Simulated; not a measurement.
A first try at an equation of state with a fit of CdO, space group Fm-3m, using the Python package of the program (0.2.0).

Script `eos_cdo.py`:
```python
# -*- coding: utf-8 -*-
import argparse
import logging
import sys

import dft as az
import numpy as np
from scipy.optimize import curve_fit

logging.basicConfig(stream=sys.stdout, format="%(name)s: %(message)s")
logger = logging.getLogger("dft_job")
logger.setLevel(logging.INFO)

parser = argparse.ArgumentParser(description="Bulk modulus of CdO from an E(V) curve.")
parser.add_argument("--occupations", required=True, help="how the bands are filled")
parser.add_argument("--cutoff", type=float, required=True, help="plane-wave cutoff (eV)")
parser.add_argument("--xc", required=True, help="exchange-correlation functional")
parser.add_argument("--kmesh", type=int, nargs=3, required=True, help="k-point sampling")
args = parser.parse_args()

vectors0 = np.array([
    [0.0, 2.3495, 2.3495],
    [2.3495, 0.0, 2.3495],
    [2.3495, 2.3495, 0.0],
])
sites = [
    ("Cd", (0.0, 0.0, 0.0)),
    ("O", (0.5, 0.5, 0.5)),
]


def build(cell):
    crystal = az.Crystal(lattice=az.Lattice.of(cell))
    for symbol, position in sites:
        crystal = crystal.atom(symbol, position)
    return crystal

def vinet(v, e0, v0, b0, b1):
    eta = (v / v0) ** (1 / 3)
    return e0 + 2 * b0 * v0 / (b1 - 1) ** 2 * (2 - (5 + 3 * b1 * (eta - 1) - 3 * eta) * np.exp(-1.5 * (b1 - 1) * (eta - 1)))


def main():
    volumes, energies = [], []
    for scale in np.linspace(0.9, 1.1, 9):
        cell = vectors0 * scale ** (1 / 3)
        base = (
            build(cell).calculation()
            .occupations(args.occupations)
            .basis(args.cutoff)
            .functional(args.xc)
            .kpoints(*args.kmesh)
        )
        summary = base.run(threads=1, backend="cpu").report
        volumes.append(abs(np.linalg.det(cell)) / len(sites))
        energies.append(summary["free_energy_ev"] / len(sites))
        logger.info(f"V = {volumes[-1]:8.4f} A^3/atom  F = {energies[-1]:.5f} eV/atom")

    guess = (min(energies), volumes[int(np.argmin(energies))], 0.5, 4.5)
    (e0, v0, b0, b1), _ = curve_fit(vinet, np.array(volumes), np.array(energies), p0=guess, maxfev=20000)
    logger.info(f"Vinet fit: V0 = {v0:.4f} A^3/atom, B0 = {160.21766 * b0:.1f} GPa, B1 = {b1:.2f}")
    print("largest residual", round(1000 * float(np.abs(vinet(np.array(volumes), e0, v0, b0, b1) - energies).max()), 3), "meV/atom")


if __name__ == "__main__":
    main()
```

```console
$ python eos_cdo.py --occupations fixed --cutoff 550.0 --xc pbe --kmesh 8 8 8
RunWarning: iter 1: σ=0 fill of 13 bands saw a band overlap (occupied 14.9413 eV > unoccupied 14.7603 eV) — on an unconverged iterate often a transient of an unconverged empty band; one that stands [...]
RunWarning: the bands overlap at the fill by count (13 filled at each k-point of a channel): the highest filled level, 14.964427 eV at k-index 4, stands 0.1954 eV over the lowest empty one, 14.768986 [...]
dft_job: V =  11.6726 A^3/atom  F = -4410.58866 eV/atom
dft_job: V =  11.9969 A^3/atom  F = -4410.63619 eV/atom
dft_job: V =  12.3211 A^3/atom  F = -4410.67180 eV/atom
dft_job: V =  12.6454 A^3/atom  F = -4410.69710 eV/atom
dft_job: V =  12.9696 A^3/atom  F = -4410.71341 eV/atom
dft_job: V =  13.2938 A^3/atom  F = -4410.72190 eV/atom
dft_job: V =  13.6181 A^3/atom  F = -4410.72360 eV/atom
dft_job: V =  13.9423 A^3/atom  F = -4410.71937 eV/atom
dft_job: V =  14.2666 A^3/atom  F = -4410.70999 eV/atom
dft_job: Vinet fit: V0 = 13.5418 A^3/atom, B0 = 125.9 GPa, B1 = 4.87
largest residual 0.014 meV/atom
```
(Warnings from the package without file and line, shortened, repeats left out.)

No error stopped it. What is wrong with the input all the same?

The fault: fixed occupations, though the bands overlap at this level of theory. The change:

```diff
--- before
+++ after
@@ -15,2 +15,3 @@
 parser.add_argument("--occupations", required=True, help="how the bands are filled")
+parser.add_argument("--smearing-width", type=float, required=True, help="smearing width (eV)")
 parser.add_argument("--cutoff", type=float, required=True, help="plane-wave cutoff (eV)")
@@ -48,3 +49,3 @@
             build(cell).calculation()
-            .occupations(args.occupations)
+            .occupations(args.occupations, width=args.smearing_width)
             .basis(args.cutoff)
```

The mended script runs so:

Running `python eos_cdo.py --occupations fermi_dirac --smearing-width 0.1 --cutoff 550.0 --xc pbe --kmesh 8 8 8` prints:
```text
dft_job: V =  11.6726 A^3/atom  F = -4410.58988 eV/atom
dft_job: V =  11.9969 A^3/atom  F = -4410.63753 eV/atom
dft_job: V =  12.3211 A^3/atom  F = -4410.67326 eV/atom
dft_job: V =  12.6454 A^3/atom  F = -4410.69867 eV/atom
dft_job: V =  12.9696 A^3/atom  F = -4410.71508 eV/atom
dft_job: V =  13.2938 A^3/atom  F = -4410.72368 eV/atom
dft_job: V =  13.6181 A^3/atom  F = -4410.72548 eV/atom
dft_job: V =  13.9423 A^3/atom  F = -4410.72135 eV/atom
dft_job: V =  14.2666 A^3/atom  F = -4410.71207 eV/atom
dft_job: Vinet fit: V0 = 13.5472 A^3/atom, B0 = 125.8 GPa, B1 = 4.88
largest residual 0.014 meV/atom
```

Total energies depend on the potentials; only differences at equal settings carry meaning. The mesh is modest for a metal, so energies can be off by several to tens of meV an atom and pressures by half a GPa or more; differences at equal mesh fare better. The starting cell is as deposited in a crystallographic database; the results hold for this polymorph, which needn't be the stable one. Wall time of the script: 6.7 s on 1 thread of Arm Neoverse V2, on a shared host, peak memory 0.39 GiB.
